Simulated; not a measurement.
Input and command of a calculation (plane waves; scalar-relativistic PAW potentials unless the input names others):

```yaml
crystal:
  lattice:
    - [4.0010046536, 0.0, 0.0]
    - [0.0, 5.6582750442, 0.0]
    - [0.0, 0.0, 25.0015069804]
  atoms:
    - { symbol: Ga, position: [0.5, 0.5, 0.3399795063], spin: 2.0 }
    - { symbol: As, position: [0.0, 0.25, 0.3399795063] }
    - { symbol: Ga, position: [0.0, 0.0, 0.4199947761] }
    - { symbol: As, position: [0.5, 0.75, 0.4199947761] }
    - { symbol: Ga, position: [0.5, 0.4971550256, 0.4995903986] }
    - { symbol: As, position: [0.0, 0.2293876509, 0.5058627605] }
    - { symbol: Ga, position: [0.0, 0.0211814297, 0.6076172498] }
    - { symbol: As, position: [0.5, 0.7342871077, 0.5864223921] }
    - { symbol: Ti, position: [0.0, 0.4729593715, 0.586314127], spin: 2.0 }
basis:
  ecutwfc: 420
kpoints:
  mp_grid: { grid: [7, 5, 1] }
hamiltonian:
  xc: pbesol
scf:
  occupations: { method: gaussian, width: 0.05 }
  max_iter: 100
output:
  forces: true
  eigenvalues: true
efield:
  axis: 3
  dipole_correction: true
  ramp_width: 0.04
```

```bash
dft run input.yaml --threads 2 --pin off --max-ram 5120MiB --backend cpu --events-out ev --progress --plain --runs-dir out
```

Question: Will this input run?

Answer: The program refuses it, because of a moment without spin polarisation (magnetization: {"spin_polarized": true} → not typed; crystal.atoms[0].spin: not typed → 2.0). With the sound run's settings it is accepted.

Abridged log:
```
Error: inconsistent input (magnetization.spin_polarized): false but per-atom `spin:`, `per_species`, `initial_magnetization`, `magnetic_field`, or `spin_locking` is set
```